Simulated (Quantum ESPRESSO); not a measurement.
# KNbO3 (Pm-3m) in Quantum ESPRESSO: further runs, part 2 of 5

Quantum ESPRESSO 7.5.

### 3 Phonons, LDA

Contents of pw.in:

```
&CONTROL
  calculation = 'scf'
  prefix = 'pwscf'
  outdir = './tmp'
  pseudo_dir = './pseudo'
  tprnfor = .true.
  tstress = .true.
  disk_io = 'low'
/
&SYSTEM
  ibrav = 0
  nat = 5
  ntyp = 3
  ecutwfc = 45
  ecutrho = 360
  nbnd = 28
  occupations = 'smearing'
  smearing = 'fd'
  degauss = 0.00367493
/
&ELECTRONS
  conv_thr = 1d-09
  electron_maxstep = 120
  mixing_beta = 0.5
/
ATOMIC_SPECIES
Nb    92.9064 nb_lda_v1.uspp.F.UPF
K     39.0983 k_lda_v1.4.uspp.F.UPF
O     15.9990 o_lda_v1.2.uspp.F.UPF
CELL_PARAMETERS angstrom
   4.0291827800    0.0000000000    0.0000000000
   0.0000000000    4.0291827800    0.0000000000
   0.0000000000    0.0000000000    4.0291827800
ATOMIC_POSITIONS crystal
Nb     0.5000000000    0.5000000000    0.5000000000
K      0.0000000000    0.0000000000    0.0000000000
O      0.5000000000    0.5000000000    0.0000000000
O      0.5000000000    0.0000000000    0.5000000000
O      0.0000000000    0.5000000000    0.5000000000
K_POINTS automatic
6 6 6 1 1 1
```

Contents of relax.in:

```
&CONTROL
  calculation = 'vc-relax'
  prefix = 'pwscf'
  outdir = './tmp'
  pseudo_dir = './pseudo'
  tprnfor = .true.
  tstress = .true.
  disk_io = 'low'
  nstep = 40
  forc_conv_thr = 0.0001
  etot_conv_thr = 1d-06
/
&SYSTEM
  ibrav = 0
  nat = 5
  ntyp = 3
  ecutwfc = 45
  ecutrho = 360
  nbnd = 28
  occupations = 'smearing'
  smearing = 'fd'
  degauss = 0.00367493
/
&ELECTRONS
  conv_thr = 1d-09
  electron_maxstep = 120
  mixing_beta = 0.5
/
&IONS
  ion_dynamics = 'bfgs'
/
&CELL
  cell_dynamics = 'bfgs'
  press = 0
  press_conv_thr = 0.2
/
ATOMIC_SPECIES
Nb    92.9064 nb_lda_v1.uspp.F.UPF
K     39.0983 k_lda_v1.4.uspp.F.UPF
O     15.9990 o_lda_v1.2.uspp.F.UPF
CELL_PARAMETERS angstrom
   4.0291827800    0.0000000000    0.0000000000
   0.0000000000    4.0291827800    0.0000000000
   0.0000000000    0.0000000000    4.0291827800
ATOMIC_POSITIONS crystal
Nb     0.5000000000    0.5000000000    0.5000000000
K      0.0000000000    0.0000000000    0.0000000000
O      0.5000000000    0.5000000000    0.0000000000
O      0.5000000000    0.0000000000    0.5000000000
O      0.0000000000    0.5000000000    0.5000000000
K_POINTS automatic
6 6 6 1 1 1
```

Contents of scf2.in:

```
&CONTROL
  calculation = 'scf'
  prefix = 'pwscf'
  outdir = './tmp'
  pseudo_dir = './pseudo'
  tprnfor = .true.
  tstress = .true.
  disk_io = 'low'
/
&SYSTEM
  ibrav = 0
  nat = 5
  ntyp = 3
  ecutwfc = 45
  ecutrho = 360
  nbnd = 28
  occupations = 'fixed'
/
&ELECTRONS
  conv_thr = 1d-13
  electron_maxstep = 120
  mixing_beta = 0.5
  startingpot = 'file'
  startingwfc = 'file'
/
ATOMIC_SPECIES
Nb    92.9064 nb_lda_v1.uspp.F.UPF
K     39.0983 k_lda_v1.4.uspp.F.UPF
O     15.9990 o_lda_v1.2.uspp.F.UPF
CELL_PARAMETERS angstrom
   3.9539096470    0.0000000000    0.0000000000
   0.0000000000    3.9539096470    0.0000000000
   0.0000000000    0.0000000000    3.9539096470
ATOMIC_POSITIONS crystal
Nb     0.5000000000    0.5000000000    0.5000000000
K      0.0000000000    0.0000000000    0.0000000000
O      0.5000000000    0.5000000000    0.0000000000
O      0.5000000000    0.0000000000    0.5000000000
O      0.0000000000    0.5000000000    0.5000000000
K_POINTS automatic
6 6 6 1 1 1
```

Contents of ph.in:

```
phonons of KNbO3
&INPUTPH
  prefix = 'pwscf'
  outdir = './tmp'
  tr2_ph = 1d-16
  fildyn = 'dyn'
  niter_ph = 60
  alpha_mix(1) = 0.7
  epsil = .true.
/
0.0000000000 0.0000000000 0.0000000000
```

Contents of dynmat.in:

```
&INPUT
  fildyn = 'dyn'
  asr = 'crystal'
  lperm = .true.
  filout = 'dynmat.disp'
  fileig = 'dynmat.eig'
/
```

Contents of dynmat_lo.in:

```
&INPUT
  fildyn = 'dyn'
  asr = 'crystal'
  filout = 'dynmat_lo.disp'
  fileig = 'dynmat_lo.eig'
  q(1) = 0
  q(2) = 0
  q(3) = 1
/
```

Potentials or basis: GBRV 1.5 LDA.

Launch:

```
OMP_NUM_THREADS=1 pw.x -in pw.in > pw.out
OMP_NUM_THREADS=1 pw.x -in relax.in > relax.out
OMP_NUM_THREADS=1 pw.x -in scf2.in > scf2.out
OMP_NUM_THREADS=1 ph.x -in ph.in > ph.out
OMP_NUM_THREADS=1 dynmat.x -in dynmat.in > dynmat.out
OMP_NUM_THREADS=1 dynmat.x -in dynmat_lo.in > dynmat_lo.out
```

pw.out:

```text
This program is part of the open-source Quantum ESPRESSO suite
     for quantum simulation of materials; please cite
[... 9 lines left out ...]
     --------------------
     sticks:   dense  smooth     PW     G-vecs:    dense   smooth      PW
     Sum        1649     829    241                50733    17941    2945

     Using Slab Decomposition

     bravais-lattice index     =            0
     lattice parameter (alat)  =       7.6141  a.u.
     unit-cell volume          =     441.4154 (a.u.)^3
     number of atoms/cell      =            5
     number of atomic types    =            3
     number of electrons       =        40.00
     number of Kohn-Sham states=           28
     kinetic-energy cutoff     =      45.0000  Ry
     charge density cutoff     =     360.0000  Ry
     scf convergence threshold =      1.0E-09
     mixing beta               =       0.5000
     number of iterations used =            8  plain     mixing
     Exchange-correlation= SLA  PZ   NOGX NOGC
                           (   1   1   0   0   0   0   0)

     celldm(1)=   7.614052  celldm(2)=   0.000000  celldm(3)=   0.000000
     celldm(4)=   0.000000  celldm(5)=   0.000000  celldm(6)=   0.000000

     crystal axes: (cart. coord. in units of alat)
               a(1) = (   1.000000   0.000000   0.000000 )
               a(2) = (   0.000000   1.000000   0.000000 )
               a(3) = (   0.000000   0.000000   1.000000 )

     reciprocal axes: (cart. coord. in units 2 pi/alat)
               b(1) = (  1.000000  0.000000  0.000000 )
               b(2) = (  0.000000  1.000000  0.000000 )
               b(3) = (  0.000000  0.000000  1.000000 )

     PseudoPot. # 1 for Nb read from file:
     nb_lda_v1.uspp.F.UPF
     Pseudo is Ultrasoft + core correction, Zval = 13.0
     Generated by new atomic code, or converted to UPF format
     Using radial grid of  887 points,  6 beta functions with:
                l(1) =   0
                l(2) =   0
                l(3) =   1
                l(4) =   1
                l(5) =   2
                l(6) =   2
     Q(r) pseudized with  6 coefficients,  rinner =    1.000   1.000   1.000
                                                       1.000   1.000

     PseudoPot. # 2 for K  read from file:
     k_lda_v1.4.uspp.F.UPF
     Pseudo is Ultrasoft + core correction, Zval =  9.0
     Generated by new atomic code, or converted to UPF format
     Using radial grid of  841 points,  6 beta functions with:
[... 33 lines left out ...]
         2        K      tau(   2) = (   0.0000000   0.0000000   0.0000000  )
         3        O      tau(   3) = (   0.5000000   0.5000000   0.0000000  )
         4        O      tau(   4) = (   0.5000000   0.0000000   0.5000000  )
         5        O      tau(   5) = (   0.0000000   0.5000000   0.5000000  )

     number of k points=    10  Fermi-Dirac smearing, width (Ry)=  0.0037
                       cart. coord. in units 2pi/alat
        k(    1) = (   0.0833333   0.0833333   0.0833333), wk =   0.0740741
        k(    2) = (   0.0833333   0.0833333   0.2500000), wk =   0.2222222
        k(    3) = (   0.0833333   0.0833333   0.4166667), wk =   0.2222222
        k(    4) = (   0.0833333   0.2500000   0.2500000), wk =   0.2222222
        k(    5) = (   0.0833333   0.2500000   0.4166667), wk =   0.4444444
        k(    6) = (   0.0833333   0.4166667   0.4166667), wk =   0.2222222
        k(    7) = (   0.2500000   0.2500000   0.2500000), wk =   0.0740741
        k(    8) = (   0.2500000   0.2500000   0.4166667), wk =   0.2222222
        k(    9) = (   0.2500000   0.4166667   0.4166667), wk =   0.2222222
        k(   10) = (   0.4166667   0.4166667   0.4166667), wk =   0.0740741

     Dense  grid:    50733 G-vectors     FFT dimensions: (  45,  45,  45)

     Smooth grid:    17941 G-vectors     FFT dimensions: (  36,  36,  36)

     Check: negative core charge=   -0.000002

     Initial potential from superposition of free atoms

     starting charge      39.4950, renormalised to      40.0000
     Starting wfcs are   33 randomized atomic wfcs

     Self-consistent Calculation

     iteration #  1     ecut=    45.00 Ry     beta= 0.50
     Davidson diagonalization with overlap
     ethr =  1.00E-02,  avg # of iterations =  7.5

     total energy              =    -271.53828817 Ry
     estimated scf accuracy    <       2.32888126 Ry
[... 71 lines left out ...]
     iteration # 12     ecut=    45.00 Ry     beta= 0.50
     Davidson diagonalization with overlap
     ethr =  7.80E-12,  avg # of iterations =  5.3

     End of self-consistent calculation

          k = 0.0833 0.0833 0.0833 (  2235 PWs)   bands (ev):

   -46.9482 -23.0823 -23.0817 -23.0817 -19.0915  -8.8922  -8.4295  -8.4295
    -2.8428  -2.8428  -2.8040   5.3339   5.4195   5.4195   6.3900   6.3900
     6.7366   6.8496   6.9702   6.9702   9.6556   9.7317   9.7317  13.5549
    13.5549  14.5874  15.8986  15.8986
[... 59 lines left out ...]
   -46.9444 -23.1746 -23.1743 -23.1743 -19.0467  -7.6821  -7.6259  -7.6259
    -3.0606  -3.0606  -3.0062   2.7757   2.7757   3.4922   3.9720   4.0757
     4.0757   7.6940   7.6940   7.7610  12.7846  12.8277  12.8277  16.7897
    16.7897  16.7958  18.1837  18.1837

     the Fermi energy is     8.7239 ev

!    total energy              =    -272.44472748 Ry
     estimated scf accuracy    <          1.8E-10 Ry
     smearing contrib. (-TS)   =      -0.00000000 Ry
     internal energy E=F+TS    =    -272.44472748 Ry

     The total energy is F=E-TS. E is the sum of the following terms:
     one-electron contribution =     -76.56079819 Ry
     hartree contribution      =      58.09823346 Ry
     xc contribution           =     -48.72174839 Ry
     ewald contribution        =    -205.26041437 Ry

     convergence has been achieved in  12 iterations

     Forces acting on atoms (cartesian axes, Ry/au):

     atom    1 type  1   force =     0.00000000    0.00000000    0.00000000
     atom    2 type  2   force =     0.00000000    0.00000000    0.00000000
     atom    3 type  3   force =     0.00000000    0.00000000    0.00000000
     atom    4 type  3   force =     0.00000000    0.00000000    0.00000000
     atom    5 type  3   force =     0.00000000    0.00000000    0.00000000

     Total force =     0.000000     Total SCF correction =     0.000000

     Computing stress (Cartesian axis) and pressure

          total   stress  (Ry/bohr**3)                   (kbar)     P=     -103.05
  -0.00070055   0.00000000   0.00000000         -103.05        0.00        0.00
   0.00000000  -0.00070055   0.00000000            0.00     -103.05        0.00
   0.00000000   0.00000000  -0.00070055            0.00        0.00     -103.05

=------------------------------------------------------------------------------=
   JOB DONE.
=------------------------------------------------------------------------------=
```

relax.out:

```text
This program is part of the open-source Quantum ESPRESSO suite
     for quantum simulation of materials; please cite
[... 9 lines left out ...]
     --------------------
     sticks:   dense  smooth     PW     G-vecs:    dense   smooth      PW
     Sum        1649     829    241                50733    17941    2945
[... 1223 lines left out ...]
  -0.00000215   0.00000000   0.00000000           -0.32        0.00        0.00
   0.00000000  -0.00000215   0.00000000            0.00       -0.32        0.00
   0.00000000   0.00000000  -0.00000215            0.00        0.00       -0.32

=------------------------------------------------------------------------------=
   JOB DONE.
=------------------------------------------------------------------------------=
```

Run time: 12 min. Hardware: 1 thread of Intel Xeon at 2.70GHz, shared host; peak memory 0.23 GiB.

Results:

| Property | Result |
| --- | --- |
| Free energy | -3706.9127 eV |
| Relaxed volume | 12.36 Å³/atom |
| Relaxed cell | a = 3.954 Å, b = 3.954 Å, c = 3.954 Å, α = 90.00°, β = 90.00°, γ = 90.00° |
| Space group after relaxing (to 0.05 Å) | Pm-3m (No. 221) |
| Pressure after relaxing | 0.0 GPa |
| Electronic dielectric tensor (diagonal) | 6.28 |
| Born charges (mean of the diagonal) | Nb +9.46; K +1.13; O -3.52 e |
| Highest phonon frequency at Γ, LO-TO splitting left out | 515 cm⁻¹ |
| Most unstable mode | 136i cm⁻¹ |

Step by step:
| step | energy change (eV) | largest force (eV/Å) | pressure (GPa) | volume (Å³) |
| --- | --- | --- | --- | --- |
| 1 | 0.0000 | 0.0000 | -10.31 | 65.41 |
| 2 | -0.1207 | 0.0000 | -0.74 | 62.03 |
| 3 | -0.1212 | 0.0000 | 0.08 | 61.79 |
| 4 | -0.1212 | 0.0000 | 0.00 | 61.81 |

Final structure:
```cif
data_structure
_symmetry_space_group_name_H-M 'P 1'
_symmetry_Int_Tables_number 1
_cell_length_a 3.9539
_cell_length_b 3.9539
_cell_length_c 3.9539
_cell_angle_alpha 90.000
_cell_angle_beta 90.000
_cell_angle_gamma 90.000
_cell_volume 61.81
loop_
_atom_site_label
_atom_site_type_symbol
_atom_site_fract_x
_atom_site_fract_y
_atom_site_fract_z
_atom_site_occupancy
Nb1 Nb 0.50000 0.50000 0.50000 1
K1 K 0.00000 0.00000 0.00000 1
O1 O 0.50000 0.50000 0.00000 1
O2 O 0.50000 0.00000 0.50000 1
O3 O 0.00000 0.50000 0.50000 1
```

Phonon frequencies in cm⁻¹ (negative: imaginary):
```csv
q point,frequencies
"(0.000, 0.000, 0.000)",-136 -136 -136 -11 -11 -11 184 184 184 237 237 237 515 515 515
```

Electronic dielectric tensor:
```
6.28 0.00 0.00
0.00 6.28 0.00
0.00 0.00 6.28
```

Born effective charge tensors (e):
atom 1, Nb
```
9.46 0.00 0.00
0.00 9.46 0.00
0.00 0.00 9.46
```
atom 2, K
```
1.13 0.00 0.00
0.00 1.13 0.00
0.00 0.00 1.13
```
atom 3, O
```
-1.73  0.00  0.00
 0.00 -1.73  0.00
 0.00  0.00 -7.12
```
atom 4, O
```
-1.73  0.00  0.00
 0.00 -7.12  0.00
 0.00  0.00 -1.73
```
atom 5, O
```
-7.12  0.00  0.00
 0.00 -1.73  0.00
 0.00  0.00 -1.73
```

Optical modes at Γ, degenerate ones joined, polar ones without the macroscopic field:
```tsv
cm⁻¹	components	symmetry	active in	IR intensity, summed ((D/Å)²/amu)
136i	3	T1u	IR	225.19
184	3	T1u	IR	4.48
237	3	T2u	silent	0.00
515	3	T1u	IR	84.47
```

Zone-centre frequencies without and with the macroscopic field along z (cm⁻¹):
```csv
,optical modes in rising order
without,136i 136i 136i 184 184 184 237 237 237 515 515 515
with the field,136i 136i 180 184 184 237 237 237 396 515 515 817
```

Caveat: some modes are imaginary.

(Part 2 of 5 ends here.)
